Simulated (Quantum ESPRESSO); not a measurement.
# BaO (Fm-3m) in Quantum ESPRESSO: notebook, part 2 of 2

Quantum ESPRESSO 7.5. The steps go on from the part before.

### 10 Band structure, LDA

Input file pw.in:

```
&CONTROL
  calculation = 'scf'
  prefix = 'pwscf'
  outdir = './tmp'
  pseudo_dir = './pseudo'
  tprnfor = .true.
  tstress = .true.
  disk_io = 'low'
/
&SYSTEM
  ibrav = 0
  nat = 2
  ntyp = 2
  ecutwfc = 45
  ecutrho = 360
  nbnd = 14
  occupations = 'smearing'
  smearing = 'fd'
  degauss = 0.00367493
/
&ELECTRONS
  conv_thr = 4d-10
  electron_maxstep = 120
  mixing_beta = 0.5
/
ATOMIC_SPECIES
Ba   137.3270 ba_lda_v1.uspp.F.UPF
O     15.9990 o_lda_v1.2.uspp.F.UPF
CELL_PARAMETERS angstrom
   0.0000000000    2.7500000000    2.7500000000
   2.7500000000    0.0000000000    2.7500000000
   2.7500000000    2.7500000000    0.0000000000
ATOMIC_POSITIONS crystal
Ba     0.0000000000    0.0000000000    0.0000000000
O      0.5000000000    0.5000000000    0.5000000000
K_POINTS automatic
8 8 8 0 0 0
```

Input file bands.in:

```
&CONTROL
  calculation = 'bands'
  prefix = 'pwscf'
  outdir = './tmp'
  pseudo_dir = './pseudo'
  disk_io = 'low'
  verbosity = 'high'
/
&SYSTEM
  ibrav = 0
  nat = 2
  ntyp = 2
  ecutwfc = 45
  ecutrho = 360
  nbnd = 14
  occupations = 'smearing'
  smearing = 'fd'
  degauss = 0.00367493
/
&ELECTRONS
  conv_thr = 1d-08
  electron_maxstep = 120
  mixing_beta = 0.5
  diago_full_acc = .true.
  startingwfc = 'random'
/
ATOMIC_SPECIES
Ba   137.3270 ba_lda_v1.uspp.F.UPF
O     15.9990 o_lda_v1.2.uspp.F.UPF
CELL_PARAMETERS angstrom
   0.0000000000    2.7500000000    2.7500000000
   2.7500000000    0.0000000000    2.7500000000
   2.7500000000    2.7500000000    0.0000000000
ATOMIC_POSITIONS crystal
Ba     0.0000000000    0.0000000000    0.0000000000
O      0.5000000000    0.5000000000    0.5000000000
K_POINTS crystal
60
 0.0000000000  0.0000000000  0.0000000000 1
 0.0625000000  0.0000000000  0.0625000000 1
 0.1250000000  0.0000000000  0.1250000000 1
 0.1875000000  0.0000000000  0.1875000000 1
 0.2500000000  0.0000000000  0.2500000000 1
 0.3125000000  0.0000000000  0.3125000000 1
 0.3750000000  0.0000000000  0.3750000000 1
 0.4375000000  0.0000000000  0.4375000000 1
 0.5000000000  0.0000000000  0.5000000000 1
 0.5000000000  0.0625000000  0.5625000000 1
 0.5000000000  0.1250000000  0.6250000000 1
 0.5000000000  0.1875000000  0.6875000000 1
 0.5000000000  0.2500000000  0.7500000000 1
 0.4375000000  0.3125000000  0.7500000000 1
 0.3750000000  0.3750000000  0.7500000000 1
 0.3375000000  0.3375000000  0.6750000000 1
 0.3000000000  0.3000000000  0.6000000000 1
 0.2625000000  0.2625000000  0.5250000000 1
 0.2250000000  0.2250000000  0.4500000000 1
 0.1875000000  0.1875000000  0.3750000000 1
 0.1500000000  0.1500000000  0.3000000000 1
 0.1125000000  0.1125000000  0.2250000000 1
 0.0750000000  0.0750000000  0.1500000000 1
 0.0375000000  0.0375000000  0.0750000000 1
 0.0000000000  0.0000000000  0.0000000000 1
 0.0625000000  0.0625000000  0.0625000000 1
 0.1250000000  0.1250000000  0.1250000000 1
 0.1875000000  0.1875000000  0.1875000000 1
 0.2500000000  0.2500000000  0.2500000000 1
 0.3125000000  0.3125000000  0.3125000000 1
 0.3750000000  0.3750000000  0.3750000000 1
 0.4375000000  0.4375000000  0.4375000000 1
 0.5000000000  0.5000000000  0.5000000000 1
 0.5250000000  0.4500000000  0.5250000000 1
 0.5500000000  0.4000000000  0.5500000000 1
 0.5750000000  0.3500000000  0.5750000000 1
 0.6000000000  0.3000000000  0.6000000000 1
 0.6250000000  0.2500000000  0.6250000000 1
 0.5833333333  0.2500000000  0.6666666667 1
 0.5416666667  0.2500000000  0.7083333333 1
 0.5000000000  0.2500000000  0.7500000000 1
 0.5000000000  0.2857142857  0.7142857143 1
 0.5000000000  0.3214285714  0.6785714286 1
 0.5000000000  0.3571428571  0.6428571429 1
 0.5000000000  0.3928571429  0.6071428571 1
 0.5000000000  0.4285714286  0.5714285714 1
 0.5000000000  0.4642857143  0.5357142857 1
 0.5000000000  0.5000000000  0.5000000000 1
 0.4821428571  0.4821428571  0.5357142857 1
 0.4642857143  0.4642857143  0.5714285714 1
 0.4464285714  0.4464285714  0.6071428571 1
 0.4285714286  0.4285714286  0.6428571429 1
 0.4107142857  0.4107142857  0.6785714286 1
 0.3928571429  0.3928571429  0.7142857143 1
 0.3750000000  0.3750000000  0.7500000000 1
 0.6250000000  0.2500000000  0.6250000000 1
 0.5937500000  0.1875000000  0.5937500000 1
 0.5625000000  0.1250000000  0.5625000000 1
 0.5312500000  0.0625000000  0.5312500000 1
 0.5000000000  0.0000000000  0.5000000000 1
```

Potentials or basis: GBRV 1.5 LDA.

Run with:

```sh
$ OMP_NUM_THREADS=1 mpirun -n 2 pw.x -nk 2 -in pw.in > pw.out
$ OMP_NUM_THREADS=1 mpirun -n 2 pw.x -nk 2 -in bands.in > bands.out
```

pw.out:

```text
This program is part of the open-source Quantum ESPRESSO suite
     for quantum simulation of materials; please cite
[... 13 lines left out ...]
     --------------------
     sticks:   dense  smooth     PW     G-vecs:    dense   smooth      PW
     Sum        1345     673    211                32455    11575    1989

     Using Slab Decomposition

     bravais-lattice index     =            0
     lattice parameter (alat)  =       7.3493  a.u.
     unit-cell volume          =     280.6885 (a.u.)^3
     number of atoms/cell      =            2
     number of atomic types    =            2
     number of electrons       =        16.00
     number of Kohn-Sham states=           14
     kinetic-energy cutoff     =      45.0000  Ry
     charge density cutoff     =     360.0000  Ry
     scf convergence threshold =      4.0E-10
     mixing beta               =       0.5000
     number of iterations used =            8  plain     mixing
     Exchange-correlation= SLA  PZ   NOGX NOGC
                           (   1   1   0   0   0   0   0)

     celldm(1)=   7.349310  celldm(2)=   0.000000  celldm(3)=   0.000000
     celldm(4)=   0.000000  celldm(5)=   0.000000  celldm(6)=   0.000000

     crystal axes: (cart. coord. in units of alat)
               a(1) = (   0.000000   0.707107   0.707107 )
               a(2) = (   0.707107   0.000000   0.707107 )
               a(3) = (   0.707107   0.707107   0.000000 )

     reciprocal axes: (cart. coord. in units 2 pi/alat)
               b(1) = ( -0.707107  0.707107  0.707107 )
               b(2) = (  0.707107 -0.707107  0.707107 )
               b(3) = (  0.707107  0.707107 -0.707107 )

     PseudoPot. # 1 for Ba read from file:
     ba_lda_v1.uspp.F.UPF
     Pseudo is Ultrasoft + core correction, Zval = 10.0
     Generated by new atomic code, or converted to UPF format
     Using radial grid of  907 points,  7 beta functions with:
                l(1) =   0
                l(2) =   0
                l(3) =   1
                l(4) =   1
                l(5) =   2
                l(6) =   2
                l(7) =   3
     Q(r) pseudized with  6 coefficients,  rinner =    1.700   1.700   1.700
                                                       1.700   1.700   1.700
                                                       1.700

     PseudoPot. # 2 for O  read from file:
     o_lda_v1.2.uspp.F.UPF
     Pseudo is Ultrasoft + core correction, Zval =  6.0
     Generated by new atomic code, or converted to UPF format
     Using radial grid of  737 points,  5 beta functions with:
                l(1) =   0
                l(2) =   0
                l(3) =   1
                l(4) =   1
                l(5) =   2
     Q(r) pseudized with  8 coefficients,  rinner =    0.900   0.900   0.900
                                                       0.900   0.900

     atomic species   valence    mass     pseudopotential
     Ba               10.00   137.32700     Ba( 1.00)
     O                 6.00    15.99900     O ( 1.00)

     48 Sym. Ops., with inversion, found

   Cartesian axes

     site n.     atom                  positions (alat units)
         1        Ba     tau(   1) = (   0.0000000   0.0000000   0.0000000  )
         2        O      tau(   2) = (   0.7071068   0.7071068   0.7071068  )

     number of k points=    29  Fermi-Dirac smearing, width (Ry)=  0.0037
                       cart. coord. in units 2pi/alat
        k(    1) = (   0.0000000   0.0000000   0.0000000), wk =   0.0039062
        k(    2) = (   0.0883883   0.0883883  -0.0883883), wk =   0.0312500
        k(    3) = (   0.1767767   0.1767767  -0.1767767), wk =   0.0312500
        k(    4) = (   0.2651650   0.2651650  -0.2651650), wk =   0.0312500
        k(    5) = (  -0.3535534  -0.3535534   0.3535534), wk =   0.0156250
        k(    6) = (   0.1767767   0.0000000   0.0000000), wk =   0.0234375
[... 21 lines left out ...]
        k(   28) = (  -0.7071068   0.1767767  -0.0000000), wk =   0.0468750
        k(   29) = (  -0.7071068   0.3535534   0.0000000), wk =   0.0234375

     Dense  grid:    32455 G-vectors     FFT dimensions: (  45,  45,  45)

     Smooth grid:    11575 G-vectors     FFT dimensions: (  32,  32,  32)

     Initial potential from superposition of free atoms

     starting charge      15.9873, renormalised to      16.0000

     negative rho (up, down):  9.734E-02 0.000E+00
     Starting wfcs are   17 randomized atomic wfcs

     Self-consistent Calculation

     iteration #  1     ecut=    45.00 Ry     beta= 0.50
     Davidson diagonalization with overlap
     ethr =  1.00E-02,  avg # of iterations =  3.9

     negative rho (up, down):  9.394E-02 0.000E+00
[... 85 lines left out ...]
     iteration # 11     ecut=    45.00 Ry     beta= 0.50
     Davidson diagonalization with overlap
     ethr =  2.59E-10,  avg # of iterations =  1.9

     negative rho (up, down):  8.936E-02 0.000E+00

     End of self-consistent calculation

          k = 0.0000 0.0000 0.0000 (  1459 PWs)   bands (ev):

   -17.1576  -6.1492  -1.5670  -1.5670  -1.5670   8.0947   8.0947   8.0947
    12.0302  13.2532  13.2532  13.2532  15.6281  15.6281
[... 93 lines left out ...]
   -16.7957  -6.5873  -2.9524  -2.0608  -2.0358   7.5543   7.7513   8.4242
    11.8491  14.9139  15.7384  16.8184  17.9128  17.9390

          k =-0.7071 0.0000 0.0000 (  1428 PWs)   bands (ev):

   -16.7935  -6.3519  -3.2052  -2.2134  -2.2134   8.3425   8.3425   8.5848
    10.4071  14.6772  16.9307  17.6931  18.6277  18.6277

          k = 0.3536 0.1768 0.0000 (  1421 PWs)   bands (ev):
[... 26 lines left out ...]
   -16.8125  -6.6881  -2.6331  -2.3384  -1.6532   7.0199   7.7043   8.2726
    13.1427  13.4628  15.9659  16.6478  17.7815  18.0385

          k =-0.7071 0.1768-0.0000 (  1428 PWs)   bands (ev):

   -16.7905  -6.4700  -3.0766  -2.3783  -1.9217   7.7003   8.2935   8.5045
    11.1691  15.1915  15.3415  17.8415  18.0482  18.6402

          k =-0.7071 0.3536 0.0000 (  1424 PWs)   bands (ev):

   -16.7875  -6.5781  -2.7453  -2.7453  -1.6246   7.1181   8.3494   8.3494
    13.0150  13.0150  15.5883  17.9491  18.1998  18.6531

     the Fermi energy is     9.5077 ev

!    total energy              =    -102.87270035 Ry
     estimated scf accuracy    <          2.0E-10 Ry
     smearing contrib. (-TS)   =      -0.00000000 Ry
     internal energy E=F+TS    =    -102.87270035 Ry

     The total energy is F=E-TS. E is the sum of the following terms:
     one-electron contribution =      -9.57429298 Ry
     hartree contribution      =      14.32852918 Ry
     xc contribution           =     -35.05180339 Ry
     ewald contribution        =     -72.57513316 Ry

     convergence has been achieved in  11 iterations

     negative rho (up, down):  8.936E-02 0.000E+00

     Forces acting on atoms (cartesian axes, Ry/au):

     atom    1 type  1   force =     0.00000000   -0.00000000   -0.00000000
     atom    2 type  2   force =    -0.00000000    0.00000000    0.00000000

     Total force =     0.000000     Total SCF correction =     0.000000

     Computing stress (Cartesian axis) and pressure

     negative rho (up, down):  8.936E-02 0.000E+00
          total   stress  (Ry/bohr**3)                   (kbar)     P=      -18.55
  -0.00012609  -0.00000000  -0.00000000          -18.55       -0.00       -0.00
  -0.00000000  -0.00012609  -0.00000000           -0.00      -18.55       -0.00
   0.00000000  -0.00000000  -0.00012609            0.00       -0.00      -18.55

=------------------------------------------------------------------------------=
   JOB DONE.
=------------------------------------------------------------------------------=
```

bands.out:

```text
This program is part of the open-source Quantum ESPRESSO suite
     for quantum simulation of materials; please cite
         "P. Giannozzi et al., J. Phys.:Condens. Matter 21 395502 (2009);
         "P. Giannozzi et al., J. Phys.:Condens. Matter 29 465901 (2017);
[... 807 lines left out ...]
    10.6632  14.5795  16.9427  17.0669  17.2011  17.2011

          k = 0.0000 0.6187-0.0000 (  1415 PWs)   bands (ev):
[... 261 lines left out ...]
   -16.7935  -6.3517  -3.2052  -2.2134  -2.2134   8.3426   8.3426   8.5850
    10.4070  14.6772  16.9307  17.6931  18.2275  18.4841

=------------------------------------------------------------------------------=
   JOB DONE.
=------------------------------------------------------------------------------=
```

Wall time 16 s (2 MPI ranks of Arm Neoverse V2, shared host); peak memory 0.34 GiB.

Results:

```yaml
Free_energy: -1399.6544 eV
Pressure: -1.9 GPa
Band_gap_on_the_k_mesh: 1.82 eV, direct
Band_gap_along_the_path: 1.82 eV, direct
```

Levels at the corners of the path, in eV from the valence-band top:
```csv
point,band 6,band 7,band 8,band 9,band 10,band 11
Γ,-0.49,-0.49,-0.49,3.45,4.67,4.67
X,-0.24,-0.24,0.00,1.82,6.09,8.35
W,-1.47,-0.24,-0.24,4.43,4.43,7.00
K,-1.03,-0.83,-0.16,3.26,6.33,7.15
Γ,-0.49,-0.49,-0.49,3.45,4.67,4.67
L,-2.15,-1.61,-1.61,4.89,7.26,7.26
U,-1.03,-0.83,-0.16,3.26,6.33,7.15
W,-1.47,-0.24,-0.24,4.43,4.43,7.00
L,-2.15,-1.61,-1.61,4.89,7.26,7.26
K,-1.03,-0.83,-0.16,3.26,6.33,7.15
U,-1.03,-0.83,-0.16,3.26,6.33,7.15
X,-0.24,-0.24,0.00,1.82,6.09,8.35
```

Caveat: spin-orbit coupling is left out, which moves the levels of the heavy elements.
